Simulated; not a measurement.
# HgS under changes of volume

One of the cells (25.047 Å³/atom); the others are scaled copies at fixed shape and fractional positions:

```
Hg S
1.0
     0.00000    2.92585    2.92585
     2.92585    0.00000    2.92585
     2.92585    2.92585    0.00000
Hg S
1 1
Direct
  0.00000 0.00000 0.00000
  0.75000 0.75000 0.75000
```

Measurements of this composition are mostly on another form, of space group No. 152.

```yaml
Program: an electronic-structure code
Functional: LDA
Potentials_or_basis: built-in PAW
Cutoff: "420 eV (not typed: the program's choice for these potentials)"
k_mesh: 8 × 8 × 8
Occupations: fermi-dirac, width 0.05 eV
Spin: no spin polarisation
```

```csv
volume (Å³/atom),energy over the lowest point (meV/atom),pressure (GPa)
23.544,?,?
24.045,2.21,1.5
24.546,0.00,0.0
25.047,2.10,-1.3
25.548,8.00,-2.5
26.049,17.29,-3.5
26.550,29.57,-4.4
```

**Question.** What does the run at 23.544 Å³/atom give?

**Answer.** Energy over the lowest point 9.26 meV/atom; pressure 3.1 GPa.

Worked out: A Birch-Murnaghan fit of order 3 (a polynomial in V^(-2/3)) to the other rows has its minimum at 24.54 Å³/atom with B0 = V·E''(V) = 67 GPa and B' = 4.9. It gives 9.27 meV/atom at 23.544 Å³/atom, against the run's 9.26, and -dE/dV = 3.1 GPa, against 3.1.

Energies are extrapolated to zero smearing.

Caveats: the PAW data sets come from PBE, with cores solved anew for the run's functional, which leaves a small shift of forces and pressure.

Cost: 7 timed runs behind this (LDA single point; inputs of 2 atoms) took 1.3 to 2.1 s of wall time each (median 1.4 s), on one thread of Intel Xeon at 2.3 GHz. Launch command: `dft run input.yaml --threads 1 --pin off --max-ram 3584MiB --backend cpu --events-out ev --progress --plain --runs-dir out`. The hosts were shared with other jobs. The program was a development build.
